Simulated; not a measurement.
**Calculated 11B NMR of the central transition for MgB12C2**

Cell: a Materials Project structure (computed, not necessarily an observed phase).

Space group Imma (No. 74); a = 5.6043, b = 9.8069, c = 7.9181 Å.

| site | Wyckoff | site symmetry | x | y | z |
| --- | --- | --- | --- | --- | --- |
| Mg | 4e | mm2 | 0.0000 | 0.7500 | 0.3628 |
| B3 | 16j | 1 | 0.2604 | 0.5850 | 0.9480 |
| B4 | 8h | m.. | 0.5000 | 0.9063 | 0.6814 |
| B5 | 16j | 1 | 0.3385 | 0.4360 | 0.6605 |
| B12 | 8h | m.. | 0.5000 | 0.8329 | 0.4793 |
| C | 8h | m.. | 0.5000 | 0.8381 | 0.8709 |

One atom of each set is listed; the run and its k-mesh use a cell of 30 atoms with edges of 6.90, 6.90, 6.90 Å.

Method: Kohn–Sham DFT, r2SCAN, plane waves and PAW, scalar-relativistic, 500 eV cutoff, Γ-centred 7×7×7 k-points, Fermi–Dirac smearing 0.05 eV.

11B has I = 3/2 and Q = 40.59 mb (Pyykkö 2018); at 23.5 T its Larmor frequency is ν₀ = 321.1 MHz. Only the quadrupole interaction is simulated: positions count from each site's isotropic chemical shift, and J coupling is left out, as are shift anisotropy and dipolar coupling, which fast spinning averages.

Question: Give C_Q, η, the quadrupolar product P_Q = |C_Q|(1 + η²/3)^½, the second-order isotropic shift and the breadth of the pattern (fast magic-angle spinning) for each B site.

Answer: 

```
site                                             first shell  C_Q (MHz)     η  P_Q (MHz)  δ_QIS (ppm)  breadth (kHz)
  B3  1 C at 1.66 Å, 5 B at 1.76–1.86 Å; also 1 Mg at 2.58 Å     -0.631  0.54      0.660       -0.106         0.0787
  B4                       1 C at 1.64 Å, 5 B at 1.75–1.80 Å     -0.602  0.64      0.642       -0.100         0.0741
  B5            6 B at 1.73–1.81 Å; also 2 Mg at 2.59–2.64 Å     -0.624  0.46      0.646       -0.101         0.0753
 B12            6 B at 1.63–1.76 Å; also 3 Mg at 2.83–3.06 Å      -1.49  0.09       1.49       -0.537          0.380
```

δ_QIS = −(ν_Q²/30ν₀²)[I(I+1) − 3/4](1 + η²/3) × 10⁶ ppm with ν_Q = 3|C_Q|/[2I(2I−1)]; it falls as 1/B₀² in ppm, and the breadth as 1/B₀ in kHz.

At B3 and B4 V_zz points along its shortest bond, to C (within 10°) in each case. At B12 V_zz points along its shortest bond, to B (within 6°).

The run took 4.4 min of wall time (4.4 min of CPU time) and 1.8 GiB at its peak, on 1 thread of Intel Xeon Platinum 8259CL CPU @ 2.50GHz (Skylake/Cascade Lake) (x86_64; 32 cores open to the job, memory cap 2.5 GiB, no GPU), a shared host with a load of 0.7 a core.
